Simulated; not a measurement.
Bulk crystal (LiNbO3) after relaxation:

```yaml
crystal:
  lattice:
    - [2.59760, 1.49972, 4.72747]
    - [-2.59760, 1.49972, 4.72747]
    - [0.00000, -2.99945, 4.72747]
  atoms:
    - { symbol: Li, position: [0.35674, 0.35674, 0.35674] }
    - { symbol: Li, position: [0.64326, 0.64326, 0.64326] }
    - { symbol: Nb, position: [0.14448, 0.14448, 0.14448] }
    - { symbol: Nb, position: [0.85552, 0.85552, 0.85552] }
    - { symbol: O, position: [0.56106, 0.95688, 0.21568] }
    - { symbol: O, position: [0.21568, 0.56106, 0.95688] }
    - { symbol: O, position: [0.95688, 0.21568, 0.56106] }
    - { symbol: O, position: [0.43894, 0.04312, 0.78432] }
    - { symbol: O, position: [0.78432, 0.43894, 0.04312] }
    - { symbol: O, position: [0.04312, 0.78432, 0.43894] }
```

Miller indices refer to the conventional cell of R-3 (No. 148), a = 5.195 Å, b = 5.195 Å, c = 14.182 Å, α = 90.00°, β = 90.00°, γ = 120.00°. The bulk's gap is 3.96 eV.

The (012) slab of 9 planes, 10.1 Å thick with 15 Å of vacuum as cut; outer planes LiNbO2 (top) and LiNbO2 (bottom).

All numbers below come from DFT PBEsol, scalar-relativistic, plane waves, PAW. Cutoff 420 eV; k points 5×5×1 on the computed 30-atom cell (Γ-centred); Gaussian smearing, width 0.05 eV; no spin polarisation. A dipole correction removes the field between periodic images along c.

Results for the relaxed slab:

```
Surface energy (mean of both faces)                : 1.02 J/m²
Gap of the slab on the mesh                        : 3.40 eV
Bulk valence band top under the vacuum level       : 7.48 eV
Bulk conduction band bottom under the vacuum level : 3.52 eV
```

Relaxation lowers the energy by 1.040 J/m² a face; the largest move is 0.427 Å.

```csv
plane (bottom to top),atoms,"spacing to next, bulk (Å)",relaxed (Å),change (%),rumpling (Å)
1,LiNbO2,0.977,0.923,-5.6,0.944
2,O2,0.977,1.050,+7.5,0.160
3,LiNbO2,1.845,1.844,0.0,0.588
4,LiNbO2,0.977,0.988,+1.1,0.539
5,O2,0.977,0.988,+1.1,0.055
6,LiNbO2,1.845,1.844,0.0,0.539
7,LiNbO2,0.977,1.050,+7.5,0.588
8,O2,0.977,0.923,-5.6,0.160
9,LiNbO2,,,,0.944
```

An odd mesh misses points on the zone edge, so a gap read on it can be too wide.

The reference crystal is a form of LiNbO3, which isn't its usual structure.

Wall-clock times, where recorded: PBEsol cell relaxation (10 atoms), 17 s; PBEsol single point (2 runs, 10 to 30 atoms), 15 to 28 s each; PBEsol relaxation (30 atoms), 4.4 min. They ran on 4 threads of Intel Xeon 6975P-C (Granite Rapids) or Intel Xeon Platinum 8375C (Ice Lake). Launch command: `dft run input.yaml --threads 4 --pin off --max-ram 10240MiB --backend cpu --events-out ev --progress --plain --runs-dir out`. The times give a sense of scale, and aren't a controlled comparison. The hosts were shared with other jobs. The program was a development build.
